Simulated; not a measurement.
An input for the program (NiO2):

The input input.yaml:

```yaml
crystal:
  lattice:
    - [2.5981589305, 0.0, 0.0]
    - [-1.2990794652, 2.2500716369, 0.0]
    - [0.0, 0.0, 4.2872248775]
  atoms:
    - { symbol: Ni, position: [0.0, 0.0, 0.5], spin: 1.0 }
    - { symbol: O, position: [0.3333333333, 0.6666666667, 0.293961] }
    - { symbol: O, position: [0.6666666667, 0.3333333333, 0.706039] }
hamiltonian:
  xc: pbe
  pseudopotentials: { kind: paw, level: accurate }
  hubbard:
    sites: [{ species: Ni, l: d, u_eff: linear-response }]
    lr: { qmesh: [2, 2, 2] }
    projectors: atomic
    double_counting: amf
magnetization:
  spin_polarized: true
kpoints:
  mp_grid: { grid: [12, 12, 6] }
scf:
  occupations: { method: gaussian, width: 0.025 }
  mixing: { algorithm: anderson, beta: 0.1, ndim: 16 }
output:
  forces: true
  stress: true
```

Potentials or basis: built-in PAW accurate.

Launch:

```sh
$ dft run input.yaml --threads 2 --pin off --max-ram 5120MiB --backend cpu --events-out ev --progress --plain --runs-dir out
```

Problem. How does this run end?

Solution. The run stopped without a result. It printed:

Output:

```text
Error: hamiltonian.hubbard.sites[].u_eff / hamiltonian.hubbard.v[].v: linear-response|self-consistent with hamiltonian.hubbard.double_counting: amf — the linear-response U (Cococcioni & de Gironcoli 2005) is the curvature of the fully-localised-limit functional along the shell-occupation direction — the around-mean-field functional has none along it (its coupling U_eff·(N̄ − N) is invariant under a rigid shift of the shell trace), so the determined U does not parametrise it, and the self-consistent driver's perturbed SCFs would run the AMF coupling in place of the FLL U_eff·(½ − N) the response is defined against; use double_counting: fll for the determination, or a literal U with amf
```

The run behind this (3 atoms in its input) lasted 0.02 s of wall time on 2 threads of Arm Neoverse V2. The host was shared, so the time is rough. The program was a development build.
